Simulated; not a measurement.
## LDA, PBE, PBEsol and r²SCAN on YAu

```yaml
crystal:
  lattice:
    - [3.55900, 0.00000, 0.00000]
    - [0.00000, 3.55900, 0.00000]
    - [0.00000, 0.00000, 3.55900]
  atoms:
    - { symbol: Y, position: [0.50000, 0.50000, 0.50000] }
    - { symbol: Au, position: [0.00000, 0.00000, 0.00000] }
```

Atoms are numbered in the order listed.

The cell is COD entry 1510318, as deposited and not checked against the literature; nothing was relaxed.

Spin–orbit coupling is left out, though it moves levels of the heavy atoms by tenths of an eV or more.

One fixed cell is solved with several functionals by frozen-core PAW, scalar-relativistically. A positive pressure means that the functional wants a larger cell.

The PAW files were made with PBE; their cores are remade for each functional.

The runs use a Γ-centred 10×10×10 k mesh, Fermi–Dirac smearing of 0.05 eV, cutoff 420 eV, no spin polarisation.

Cutoffs: PBE 420 eV, LDA 420 eV, PBEsol 420 eV, r²SCAN 500 eV.

```csv
setting,P (GPa),"lowest level at Γ above −25 eV, from the valence-band top or, without a gap, the Fermi level (eV)"
PBE,3.81,-22.87
LDA,-3.44,-22.75
PBEsol,?,-22.75
r²SCAN,?,-23.86
```

Q: What belongs in the row "PBEsol", column "P (GPa)"?

A: -0.54.

Q: Give the missing entry: row "r²SCAN", column "P (GPa)".

A: 2.41.

Cost: 4 timed runs behind this (inputs of 2 atoms) took 5.8 to 12 s of wall time each, on one thread of Arm Neoverse V1 (where recorded). Launch command: `dft run input.yaml --threads 1 --pin off --max-ram 2048MiB --backend cpu --events-out ev --progress --plain --runs-dir out`. Some hosts were shared, so the times are rough. The program was a development build.
